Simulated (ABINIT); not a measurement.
Crystal: NiPt.

```
CELL_PARAMETERS angstrom
1.35360 0.78150 4.22965
-1.35360 0.78150 4.22965
0.00000 -1.56300 4.22965
ATOMIC_POSITIONS crystal
Pt 0.50000 0.50000 0.50000
Ni 0.00000 0.00000 0.00000
```

The cell comes from a database or a generator and needn't be the stable form of this composition.

Base run:

* Program: ABINIT 10.8.3 (patched build)
* Functional: LDA
* Potentials or basis: PseudoDojo NC SR LDA v0.4.1 standard
* Cutoff: 1252 eV
* k mesh: 12 × 12 × 12
* Occupations: methfessel-paxton, width 0.2 eV
* Spin: collinear spin, ferromagnetic start
* Starting moments: [0.0, 1.0] μB

Its results: band gap on the k mesh none (metal or under the smearing width); pressure -14.2 GPa; net moment 0.93 μB per cell; site moments Pt +0.20; Ni +0.76 μB.

Problem. The run is repeated on the same cell with these changes: k mesh from 12 × 12 × 12 to 8 × 8 × 8; occupations from methfessel-paxton, width 0.2 eV to fermi-dirac, width 0.05 eV. What comes out?

Solution. Band gap on the k mesh none (metal or under the smearing width); pressure -13.4 GPa; net moment 1.11 μB per cell; site moments Pt +0.29; Ni +0.84 μB.

Caveats: small starting moments can end in a higher magnetic state in this program.

Not every run made on this cell is shown here.

Time and hardware: of two timed runs behind this (inputs of 2 atoms), the shorter needed 5.8 min of wall time and the longer 30 min, on 4 MPI ranks of Intel Xeon Platinum 8259CL (Skylake/Cascade Lake). Of these: LDA single point, 5.8 min. The hosts were shared with other jobs, which can slow a run.
